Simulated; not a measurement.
**SrC2: the effect of functional**

The system is SrC2.

```xyz
3
Lattice="-2.0293 2.0293 3.3373 2.0293 -2.0293 3.3373 2.0293 2.0293 -3.3373" Properties=species:S:1:pos:R:3 pbc="T T T"
Sr    0.0000    0.0000    0.0000
C     0.0000    0.0000    3.9246
C     0.0000    0.0000    2.7499
```

The cell isn't the ideal one: volume scaled by 0.96.

Alike in all runs:

```yaml
Program: an electronic-structure code
Task: single point
Potentials_or_basis: built-in PAW
k_mesh: 9 × 9 × 9
Occupations: fermi-dirac, width 0.05 eV
Spin: no spin polarisation
```

```tsv
functional	cutoff	gap on the mesh (eV)	pressure (GPa)	largest force (eV/Å)
LDA	420 eV (not typed: the program's choice for these potentials)	?	?	?
PBEsol	420 eV (not typed: the program's choice for these potentials)	1.79	9.1	8.37
r2SCAN	500 eV (not typed: the program's choice for these potentials)	2.25	10.3	7.68
```

**Question.** What does the run with functional LDA give?

**Answer.** gap on the mesh 1.75 eV; pressure 6.4 GPa; largest force 7.73 eV/Å.

Caveats: odd divisions of the mesh miss points on the zone boundary, where band edges often lie, so the gap on the mesh can be too wide; the PAW data sets come from PBE, with cores solved anew for the run's functional, which leaves a small shift of forces and pressure; forces of over 1 eV/Å show positions far from the minimum, so gaps and moduli don't describe the material at rest.

A k mesh can miss the band edges.

Runs at the PBE level aren't shown here.

Wall times with 3 atoms in the input: PBEsol single point, 1.7 s; LDA single point, 2.3 s; r2SCAN single point, 6 s. They ran on 2 threads of Arm Neoverse V1. Launch command: `dft run input.yaml --threads 2 --pin off --max-ram 5632MiB --backend cpu --events-out ev --progress --plain --runs-dir out`. The times give a sense of scale, and aren't a controlled comparison. The hosts were shared, so the times are rough. The program was a development build.
